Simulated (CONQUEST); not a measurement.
The system is KI.

```
I K
1.0
     4.99610    0.00000    0.00000
     0.00000    4.99610    0.00000
     0.00000    0.00000    7.06555
I K
2 2
Direct
  0.00000 0.00000 0.50000
  0.50000 0.50000 0.00000
  0.00000 0.00000 0.00000
  0.50000 0.50000 0.50000
```

| Item | Value |
| --- | --- |
| Program | CONQUEST 1.3 |
| Task | single point |
| Functional | PBE |
| Potentials or basis | PseudoDojo NC PBE, DZP, grid cutoff 120 Ha |
| k mesh | 6 × 6 × 4 |
| Occupations | fermi-dirac, width 0.05 eV |
| Spin | no spin polarisation |

On this cell: pressure 0.5 GPa; largest force zero by symmetry; band gap on the k mesh 4.05 eV.

The same run follows on a disturbed copy (atoms moved at random, drawn with an rms of 0.05 Å):

```
I K
1.0
     4.99610    0.00000    0.00000
     0.00000    4.99610    0.00000
     0.00000    0.00000    7.06555
I K
2 2
Direct
  0.49403 0.49555 0.00805
  0.99403 0.99555 0.50805
  0.00223 0.00404 0.00286
  0.50223 0.50404 0.50286
```

Task: What does the disturbed cell give?

Result: The energy moves by +1.5 meV/atom; pressure 0.6 GPa; largest force 0.079 eV/Å; band gap on the k mesh 4.05 eV.

Forces on the atoms (eV/Å):
```
I    0.044  0.053 -0.038
I    0.044  0.053 -0.038
K   -0.046 -0.047  0.037
K   -0.046 -0.047  0.037
```

The forces don't sum to zero, so they hold noise of the program's grid.

Caveats: the box holds several primitive cells, so bands are folded and the points are those of the box's own zone; spin-orbit coupling is left out, which moves the levels of the heavy elements; the basis of atomic orbitals isn't converged, which shifts pressures, moduli and gaps; the run breaks the cell's symmetry a little (some runs).

A k mesh can miss the band edges.

Of two timed runs behind this (PBE single point), the shorter took 2.6 min of wall time and the longer 2.7 min, on one thread of AMD EPYC 7571. Launch command: `OMP_NUM_THREADS=1 Conquest`. The hosts were shared, so the times are rough.
